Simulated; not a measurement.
# TaAl3 (I4/mmm): a series of runs

One crystal, TaAl3, is run at these levels: r2SCAN; tasks: relaxation of cell and atoms.

All numbers are computed with an electronic-structure code; they aren't measurements. Logs are shortened: lines on timing, memory, paths and dates and some standing lists are left out, and cuts for length are marked.

## (1) The crystal as given

The structure is tetragonal, space group I4/mmm (No. 139). Conventional cell: a = 3.841 Å, b = 3.841 Å, c = 8.540 Å, α = 90.00°, β = 90.00°, γ = 90.00°. Ta (site symmetry 4/mmm) is surrounded by 12 Al at 2.72 to 2.87 Å. Al (site symmetry -4m2) is surrounded by 8 Al at 2.72 to 2.87 Å and 4 Ta at 2.87 Å. Around Al (site symmetry 4/mmm) lie 4 Ta at 2.72 Å and 8 Al at 2.87 Å.

## (2) Relaxation of cell and atoms, r2SCAN

File input.yaml:

```yaml
crystal:
  lattice:
    - [-1.9206, 1.9206, 4.2701]
    - [1.9206, -1.9206, 4.2701]
    - [1.9206, 1.9206, -4.2701]
  atoms:
    - { symbol: Ta, position: [0.5, 0.5, 0.0] }
    - { symbol: Al, position: [0.25, 0.75, 0.5] }
    - { symbol: Al, position: [0.75, 0.25, 0.5] }
    - { symbol: Al, position: [0.0, 0.0, 0.0] }
hamiltonian:
  xc: r2scan
  pseudopotentials: { kind: paw }
kpoints:
  mp_grid: { grid: [10, 10, 10] }
scf:
  occupations: { method: fermi_dirac, width: 0.05 }
output:
  forces: true
  stress: true
  eigenvalues: true
relax:
  f_tol: 0.01
  max_steps: 40
  cell: { stress_tol: 0.05 }
```

Potentials or basis: built-in PAW.

Run with:

```
> dft run input.yaml --threads 2 --pin off --max-ram 5632MiB --backend cpu --events-out ev --progress --plain --runs-dir out
```

Log:

```text
Warning: RAYON_NUM_THREADS=2 ignored (pool sized by the plan → 2); use --threads N
Engine: dft, aarch64-unknown-linux-gnu
Pseudopotentials: kind: paw
Pseudopotential: Ta, paw, valence charge 13, recommended cutoff 500 eV (meta_gga), Ta.paw
Pseudopotential: Al, paw, valence charge 3, recommended cutoff 500 eV (meta_gga), Al.paw
Functional definition: r2SCAN
  parameter k0 = 0.174
  parameter k1 = 0.065
  parameter a1 = 4.9479
  exchange = r2scan_x(k0 = k0, k1 = k1, a1 = a1)
  correlation = r2scan_c
Crystal: 4 atoms, lattice volume = 63.005 Å³
Basis set: ecut = 500 eV, 1563 PW (Γ), exchange–correlation on 160×160×160 points (64 copies of the dense FFT grid, shifted against one another)
Bands: 15, of which v1, the nominal top of the filled ones, is band 11 counted from 1 (10 counted from 0)
Symmetry: 16 space group operations
Space group: I4/mmm (ITA 139), of the structure as read, at distance tolerance 4.0e-5 Å
k-points: 102 of 1000
Non-local potential: Ta, projectors of the file, l = 0: 3, l = 1: 2, l = 2: 2, l = 3: 1
Non-local potential: Al, projectors of the file, l = 0: 2, l = 1: 2, l = 2: 1
PAW form: soft (Blöchl's): semilocal exchange-correlation on the pseudo side does not see the compensation charge
PAW frozen core: Ta, regenerated for the run's functional (the file was generated under x = pbe(κ = 0.804, μ = 0.2195149727645171), c = pbe(β = 0.06672455060314922))
PAW frozen core: Al, regenerated for the run's functional (the file was generated under x = pbe(κ = 0.804, μ = 0.2195149727645171), c = pbe(β = 0.06672455060314922))
PAW one-centre angular grid: Ta, 590 points (default); XC on 160 Gauss nodes
PAW one-centre angular grid: Al, 302 points (default); XC on 160 Gauss nodes
Initial density: superposition of atomic densities (neutral atoms: chi_scale 0, normalization atom), corrected by the library's trained network
Initial wavefunctions: pseudopotential atomic-orbital guess
Functional: x = r2scan, c = r2scan; τ floored in thin density (d = 2e-4 eV/Å³)
SCF iter   1: F=—  HF=-11566.980706 eV  |F-HF|=—  |Δ(HF+E_count)|=         —  Δρ=6.59e-3  dr2=4.46e-2  dr2_τ=3.93e-2  ethr=1.77e-3  ⟨swp⟩=6.0  Hψ=9394  notcnv=0
preconditioner: auto → Kerker (q_TF=auto, 2.289 Å⁻¹)  [metal: Δε(μ)=0.049 eV  Ē_g=6.498 eV  σ=0.050 eV  W_gap=0.24  n_scr=10 (ndim 8)  ℏωp=17.5 eV  f_vac=0.000  D(μ)=0.52/eV (n_scr^D=0)]
SCF iter   2: F=—  HF=-11567.028255 eV  |F-HF|=—  |Δ(HF+E_count)|=   4.75e-2  Δρ=3.24e-3  dr2=5.60e-3  dr2_τ=6.68e-4  ethr=2.03e-4  ⟨swp⟩=2.0  Hψ=3444  notcnv=0
SCF iter   3: F=—  HF=-11567.028562 eV  |F-HF|=—  |Δ(HF+E_count)|=   3.07e-4  Δρ=1.34e-3  dr2=9.89e-4  dr2_τ=7.85e-5  ethr=2.54e-5  ⟨swp⟩=2.1  Hψ=2051  notcnv=0
SCF iter   4: F=—  HF=-11567.028423 eV  |F-HF|=—  |Δ(HF+E_count)|=   1.39e-4  Δρ=2.13e-4  dr2=3.25e-5  dr2_τ=1.75e-6  ethr=4.50e-6  ⟨swp⟩=2.3  Hψ=2476  notcnv=0
SCF iter   5: F=—  HF=-11567.028419 eV  |F-HF|=—  |Δ(HF+E_count)|=   4.49e-6  Δρ=2.18e-5  dr2=3.11e-7  dr2_τ=5.66e-8  ethr=1.48e-7  ⟨swp⟩=2.4  Hψ=2044  notcnv=0
SCF iter   6: F=-11567.028419 eV  HF=-11567.028419 eV  |F-HF|=6.50e-9  |Δ(HF+E_count)|=   3.96e-8  Δρ=5.46e-6  dr2=2.54e-8  dr2_τ=7.41e-10  ethr=4.55e-10  ⟨swp⟩=5.7  Hψ=7168  notcnv=0
SCF 1 converged in 6 iterations: F = -11567.028419 eV  dr2 = 2.54e-8
relax step   1: F+E_penalty+E_count = -11567.02841905 eV  Δ(F+E_penalty+E_count) = +0.000e0 eV  max|allowed force component| = 5.204e-18 eV/Å  Δτ_max = 0.0000 Å  P = -0.990 GPa  Ω = 63.005 Å³  (6 SCF iters, dr2 threshold 1.00e-7 eV, accepted)
Crystal: 4 atoms, lattice volume = 62.134 Å³
Basis set: ecut = 500 eV, 1555 PW (Γ), exchange–correlation on 160×160×160 points (64 copies of the dense FFT grid, shifted against one another)
Initial density: handed on by an earlier stage of this run
Initial wavefunctions: those handed on with the density
iter 1 solved again at ethr=4.94e-6 eV; its pass at ethr=3.10e-3 eV (dr2=1.09e-3 eV) is discarded
SCF iter   1: F=—  HF=-11567.025083 eV  |F-HF|=—  |Δ(HF+E_count)|=         —  Δρ=1.01e-3  dr2=1.23e-3  dr2_τ=3.02e-3  ethr=4.94e-6  ⟨swp⟩=1.9  Hψ=10326  notcnv=0
preconditioner: auto → Kerker (q_TF=auto, 2.295 Å⁻¹)  [metal: Δε(μ)=0.027 eV  Ē_g=6.590 eV  σ=0.050 eV  W_gap=0.13  n_scr=10 (ndim 8)  ℏωp=17.6 eV  f_vac=0.000  D(μ)=0.53/eV (n_scr^D=0)]
SCF iter   2: F=—  HF=-11567.028180 eV  |F-HF|=—  |Δ(HF+E_count)|=   3.10e-3  Δρ=4.06e-4  dr2=1.28e-4  dr2_τ=3.18e-5  ethr=4.94e-6  ⟨swp⟩=2.0  Hψ=2383  notcnv=0
SCF iter   3: F=—  HF=-11567.028166 eV  |F-HF|=—  |Δ(HF+E_count)|=   1.37e-5  Δρ=2.40e-4  dr2=4.62e-5  dr2_τ=9.76e-7  ethr=5.83e-7  ⟨swp⟩=1.1  Hψ=1596  notcnv=0
SCF iter   4: F=—  HF=-11567.028158 eV  |F-HF|=—  |Δ(HF+E_count)|=   8.41e-6  Δρ=3.38e-5  dr2=1.08e-6  dr2_τ=3.27e-8  ethr=2.10e-7  ⟨swp⟩=2.1  Hψ=2173  notcnv=0
SCF iter   5: F=-11567.028157 eV  HF=-11567.028157 eV  |F-HF|=7.40e-10  |Δ(HF+E_count)|=   2.42e-7  Δρ=4.81e-6  dr2=1.06e-8  dr2_τ=3.17e-9  ethr=1.82e-9  ⟨swp⟩=6.0  Hψ=7009  notcnv=0
SCF 2 converged in 5 iterations: F = -11567.028157 eV  dr2 = 1.06e-8
relax step   2: F+E_penalty+E_count = -11567.02815750 eV  Δ(F+E_penalty+E_count) = +2.616e-4 eV  max|allowed force component| = 4.770e-18 eV/Å  Δτ_max = 0.0000 Å  P = +0.977 GPa  Ω = 62.134 Å³  energy of the carried Pulay correction = +1.161e-4 eV  (5 SCF iters, dr2 threshold 4.00e-7 eV, rejected (line search))
Crystal: 4 atoms, lattice volume = 62.570 Å³
iter 1 solved again at ethr=1.39e-6 eV; its pass at ethr=3.10e-3 eV (dr2=3.05e-4 eV) is discarded
SCF iter   1: F=—  HF=-11567.029236 eV  |F-HF|=—  |Δ(HF+E_count)|=         —  Δρ=5.65e-4  dr2=3.56e-4  dr2_τ=8.39e-4  ethr=1.39e-6  ⟨swp⟩=2.0  Hψ=10125  notcnv=0
preconditioner: auto → Kerker (q_TF=auto, 2.292 Å⁻¹)  [metal: Δε(μ)=0.053 eV  Ē_g=6.567 eV  σ=0.050 eV  W_gap=0.24  n_scr=10 (ndim 8)  ℏωp=17.6 eV  f_vac=0.000  D(μ)=0.57/eV (n_scr^D=0)]
SCF iter   2: F=—  HF=-11567.030084 eV  |F-HF|=—  |Δ(HF+E_count)|=   8.48e-4  Δρ=2.33e-4  dr2=4.60e-5  dr2_τ=8.94e-6  ethr=1.39e-6  ⟨swp⟩=2.0  Hψ=2375  notcnv=0
SCF iter   3: F=—  HF=-11567.030078 eV  |F-HF|=—  |Δ(HF+E_count)|=   5.22e-6  Δρ=1.37e-4  dr2=1.61e-5  dr2_τ=2.88e-7  ethr=2.09e-7  ⟨swp⟩=1.1  Hψ=1608  notcnv=0
SCF iter   4: F=—  HF=-11567.030076 eV  |F-HF|=—  |Δ(HF+E_count)|=   2.62e-6  Δρ=1.92e-5  dr2=3.83e-7  dr2_τ=9.70e-9  ethr=7.34e-8  ⟨swp⟩=2.0  Hψ=2154  notcnv=0
SCF iter   5: F=—  HF=-11567.030076 eV  |F-HF|=—  |Δ(HF+E_count)|=   2.10e-7  Δρ=2.97e-6  dr2=4.62e-9  dr2_τ=6.44e-10  ethr=1.74e-9  ⟨swp⟩=2.0  Hψ=2239  notcnv=0
SCF iter   6: F=—  HF=-11567.030076 eV  |F-HF|=—  |Δ(HF+E_count)|=  8.19e-10  Δρ=8.29e-7  dr2=8.38e-10  dr2_τ=1.44e-10  ethr=2.10e-11  ⟨swp⟩=2.0  Hψ=2526  notcnv=0
SCF iter   7: F=—  HF=-11567.030076 eV  |F-HF|=—  |Δ(HF+E_count)|=  8.19e-11  Δρ=2.67e-7  dr2=8.57e-11  dr2_τ=1.77e-12  ethr=3.81e-12  ⟨swp⟩=2.3  Hψ=1968  notcnv=0
SCF iter   8: F=-11567.030076 eV  HF=-11567.030076 eV  |F-HF|=1.09e-11  |Δ(HF+E_count)|=  3.64e-12  Δρ=9.46e-8  dr2=1.20e-11  dr2_τ=3.84e-13  ethr=1.00e-12  ⟨swp⟩=4.0  Hψ=4889  notcnv=0
SCF 3 converged in 8 iterations: F = -11567.030076 eV  dr2 = 1.20e-11
relax step   3: F+E_penalty+E_count = -11567.03007563 eV  Δ(F+E_penalty+E_count) = -1.657e-3 eV  max|allowed force component| = 2.038e-17 eV/Å  Δτ_max = 0.0000 Å  P = -0.025 GPa  Ω = 62.570 Å³  energy of the carried Pulay correction = +5.782e-5 eV  (8 SCF iters, accepted)
Initial wavefunctions: pseudopotential atomic-orbital guess (no wavefunctions were taken with the density)
iter 1 solved again at ethr=4.31e-8 eV; its pass at ethr=3.10e-3 eV (dr2=9.49e-6 eV) is discarded
SCF iter   1: F=—  HF=-11567.030014 eV  |F-HF|=—  |Δ(HF+E_count)|=         —  Δρ=1.00e-5  dr2=6.77e-9  dr2_τ=7.30e-8  ethr=4.31e-8  ⟨swp⟩=3.0  Hψ=13852  notcnv=0
preconditioner: auto → Kerker (q_TF=auto, 2.292 Å⁻¹)  [metal: Δε(μ)=0.014 eV  Ē_g=6.565 eV  σ=0.050 eV  W_gap=0.07  n_scr=10 (ndim 8)  ℏωp=17.6 eV  f_vac=0.000  D(μ)=0.56/eV (n_scr^D=0)]
SCF iter   2: F=—  HF=-11567.030016 eV  |F-HF|=—  |Δ(HF+E_count)|=   1.98e-6  Δρ=5.27e-6  dr2=1.89e-9  dr2_τ=2.45e-9  ethr=3.08e-11  ⟨swp⟩=2.1  Hψ=2614  notcnv=0
SCF iter   3: F=-11567.030016 eV  HF=-11567.030016 eV  |F-HF|=5.46e-12  |Δ(HF+E_count)|=   2.97e-9  Δρ=2.27e-7  dr2=2.95e-11  dr2_τ=1.28e-11  ethr=1.00e-12  ⟨swp⟩=4.0  Hψ=7550  notcnv=0
SCF 4 converged in 3 iterations: F = -11567.030016 eV  dr2 = 2.95e-11
relax step   4: F+E_penalty+E_count = -11567.03001583 eV  Δ(F+E_penalty+E_count) = +5.980e-5 eV  max|allowed force component| = 6.505e-18 eV/Å  Δτ_max = 0.0000 Å  P = -0.025 GPa  Ω = 62.570 Å³  stress off target by 3.04e-2 GPa  SCF on the basis re-selected at this cell (its energy is not comparable with the rows above)  (3 SCF iters)
basis re-selected at this cell: Δ(F+E_penalty+E_count) = +5.980e-5 eV, ΔP = -0.000 GPa vs the last step (what re-selecting the basis moved, of the pressure what is left beyond the Pulay correction that the steps carried, after the strain that the cell walked since its last selection, with what the two solves' SCF thresholds leave and, on support functions, any second-order correction that the steps lacked; it is no measure of the basis error at this ecutwfc). This SCF's stress stands 3.04e-2 GPa from its target on what of the cell is left free (relax.cell.stress_tol is 5.00e-2 GPa) and its largest allowed force component is 6.51e-18 eV/Å (relax.f_tol is 1.00e-2 eV/Å): within both
SCF converged after 3 iterations
Free energy (F): -11567.030016 eV
Harris-Foulkes:  -11567.030016 eV  (|F-HF|=5.46e-12)
Internal energy: -11567.025308 eV  (E = F + TS)
E sigma→0 (E₀):  -11567.027662 eV
Entropy (-TS):   -0.004708 eV (-1.177 meV/atom)
Fermi energy:    11.874138 eV
--- Per-component energies (eV) ---
  E_band       = -149.540630
  E_kinetic    = 441.372694
  E_local      = -956.875856  (includes V_loc(G=0)·N_el)
  E_nonlocal   = 44.819334
  E_hartree    = 378.458721
  E_xc         = -316.882727
  E_vxc        = -318.622830  (∫ρ·V_xc dr)
  E_paw        = -9843.446254  (= ΣΔE_a)
  E_vpaw       = -132.116616  (= ΣTr[D̂ρ^β])
  E_aug_tail   = 0.000081  (compensation charges beyond the density's cutoff)
  E_vtau       = 14.964947  (kinetic-family band-sum trace: ∫τ·v_τ [+ j·A + Jᵃ·Aᵃ] dr)
  E_ewald      = -1313.534697
  E_core_change = -0.936604  (= ΣΔE_core)
  E_smearing   = -0.004708  (= −TS)
  E_closure    = 0.000000  (closes the sum)
  Σ components = -11567.030016   (vs F -11567.030016, Δ=0.00e0)
--- Forces (eV/Å), atoms counted from 1 ---
  atom   1  Ta    -0.00000000    -0.00000000    -0.00000000
  atom   2  Al     0.00000000     0.00000000     0.00000000
  atom   3  Al     0.00000000    -0.00000000     0.00000000
  atom   4  Al     0.00000000    -0.00000000     0.00000000
  max |Σ_I F_I| component: 8.67e-18 eV/Å
--- Stress (GPa, compression-positive) ---
       -0.030368       0.000000       0.000000
        0.000000      -0.030368       0.000000
        0.000000       0.000000      -0.013550
  P = ⅓ Tr σ = -0.0248 GPa (-0.248 kbar)
--- Band table (eV; the first three rows and the last of 102) ---
  k-point 0: bands = ["-57.5642", "-23.5543", "-23.5543", "-23.3788", "0.2727", "7.7338", "8.6165", "8.9145", "9.4523", "9.4523", "11.9912", "13.1634", "13.1634", "13.8065", "14.0030"]
  k-point 1: bands = ["-57.5640", "-23.5595", "-23.5587", "-23.3781", "0.5129", "7.9496", "8.1808", "8.8119", "8.8892", "9.8957", "10.8499", "13.4905", "13.5288", "13.6693", "14.8299"]
  k-point 2: bands = ["-57.5635", "-23.5725", "-23.5703", "-23.3762", "1.2150", "7.6848", "7.8785", "8.4926", "8.6261", "9.2369", "10.2095", "13.5219", "13.7418", "14.1574", "16.1276"]
  k-point 101: bands = ["-57.5641", "-23.5548", "-23.5548", "-23.3852", "2.4963", "2.6907", "8.3459", "10.3375", "10.3375", "10.5139", "11.8107", "11.8107", "12.2108", "15.0106", "17.4768"]
--- Relaxed structure (3 steps of the walk, 2 accepted, 1 SCFs on fresh bases) ---
  F+E_penalty+E_count = -11567.03001583 eV   max|allowed force component| = 6.505e-18 eV/Å   (the final SCF, on the basis selected at the relaxed cell)
  cell:  # Å, volume = 62.5703 Å³
    - [-1.9179199417438715, 1.9179199417438715, 4.252525993495796]
    - [1.9179199417438715, -1.9179199417438715, 4.252525993495796]
    - [1.9179199417438715, 1.9179199417438715, -4.252525993495796]
  atoms:
    - { symbol: Ta, position: [0.49999999999999994, 0.49999999999999994, 2.554852408233773e-36] }
    - { symbol: Al, position: [0.25, 0.7499999999999999, 0.5] }
    - { symbol: Al, position: [0.7499999999999999, 0.25, 0.5] }
    - { symbol: Al, position: [1.1261634934463236e-36, -1.517872534645045e-36, -3.917090411987213e-37] }
```

Run time: 25 s. Hardware: 2 threads of Arm Neoverse V2, shared host; peak memory 0.71 GiB.

Results:

```
Free energy                            : -11567.0300 eV
Relaxed volume                         : 15.64 Å³/atom
Relaxed cell                           : a = 5.044 Å, b = 5.044 Å, c = 5.044 Å, α = 135.30°, β = 135.30°, γ = 65.06°
Space group after relaxing (to 0.05 Å) : I4/mmm (No. 139)
Energy gained by relaxing              : 0.4 meV/atom
Ionic steps                            : 3
Pressure after relaxing                : 0.0 GPa
Band gap on the k mesh                 : none (metal or under the smearing width)
```

Step by step:
| step | energy change (eV) | largest force (eV/Å) | volume (Å³) |
| --- | --- | --- | --- |
| 1 | 0.0000 | 0.0000 | 63.00 |
| 2 | -0.0017 | 0.0000 | 62.57 |
| 3 | -0.0016 | 0.0000 | 62.57 |

Final structure:
```xyz
4
Lattice="-1.9179 1.9179 4.2525 1.9179 -1.9179 4.2525 1.9179 1.9179 -4.2525" Properties=species:S:1:pos:R:3 pbc="T T T"
Ta    0.0000    0.0000    4.2525
Al    1.9179    0.0000    2.1263
Al    0.0000    1.9179    2.1263
Al    0.0000    0.0000    0.0000
```

Levels at points of the mesh, in eV from the Fermi level:
```
              k point  band 8  band 9  band 10  band 11  band 12  band 13  band 14  band 15
   (0.00, 0.00, 0.00)   -2.96   -2.42    -2.42     0.12     1.29     1.29     1.93     2.13
  (0.00, 0.00, -0.50)   -4.55   -3.60    -3.40    -2.31     1.35     2.46     2.54     3.00
  (0.00, -0.50, 0.00)   -3.47   -2.45    -1.38    -0.36     1.65     1.93     2.68     3.31
(-0.50, -0.50, -0.50)   -1.54   -1.54    -1.36    -0.06    -0.06     0.34     3.14     5.60
```

Caveat: the plane-wave basis is chosen anew once the cell has moved, so the energies of steps on either side of that aren't comparable; the PAW data sets come from PBE, with cores solved anew for the run's functional, which leaves a small shift of forces and pressure. The run has no spin-orbit coupling, so splittings on Ta are missing.

(Continued in part 2 of 2.)
